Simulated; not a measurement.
# CsTiS2: the effect of Hubbard term

CsTiS2:

```xyz
4
Lattice="1.8651 1.0768 7.9648 -1.8651 1.0768 7.9648 0.0000 -2.1536 7.9648" Properties=species:S:1:pos:R:3 pbc="T T T"
Cs    0.0000    0.0000   19.9078
Ti    0.0000    0.0000    0.0592
S     0.0000    0.0000    9.3624
S     0.0000    0.0000   14.6362
```

The cell comes from a database or a generator and needn't be the stable form of this composition.

Alike in all runs:

| Item | Value |
| --- | --- |
| Program | unnamed code |
| Task | projected density of states |
| Functional | PBE |
| Potentials or basis | built-in PAW |
| Cutoff | 420 eV (not typed: the program's choice for these potentials) |
| k mesh | 8 × 8 × 8 |
| Occupations | fermi-dirac, width 0.05 eV |
| Spin | no spin polarisation |
| Hubbard projectors | ortho-atomic (the default) |
| Double counting | fll (the default) |

```tsv
Hubbard term	pressure (GPa)	largest force (eV/Å)
none	-0.9	0.07
Ti d U = 1 eV	?	?
Ti d U = 2 eV	-0.2	0.10
Ti d U = 3 eV	0.2	0.11
Ti d U = 4 eV	1.7	0.07
Ti d U = 5 eV	2.5	0.05
Ti d U = 6 eV	3.3	0.08
Ti d U = 8 eV	4.8	0.29
```

What does the run with Hubbard term Ti d U = 1 eV give?

Pressure -0.6 GPa; largest force 0.09 eV/Å.

Worked out: A parabola through the other rows of the pressure, of slope 0.579 GPa per eV there, gives -0.6 GPa, against the run's -0.6. The largest force follows no smooth curve through the other rows.

Caveats: U without spin polarisation on a metal has little footing (some runs).

Run times: 8 timed runs behind this (inputs of 4 atoms) needed 16 to 21 s of wall time each (median 20 s), on 2 threads of Intel Xeon Platinum 8488C (Sapphire Rapids). Launch command: `dft run input.yaml --threads 2 --pin off --max-ram 5632MiB --backend cpu --events-out ev --progress --plain --runs-dir out`. The hosts were shared, and the program was a development build.
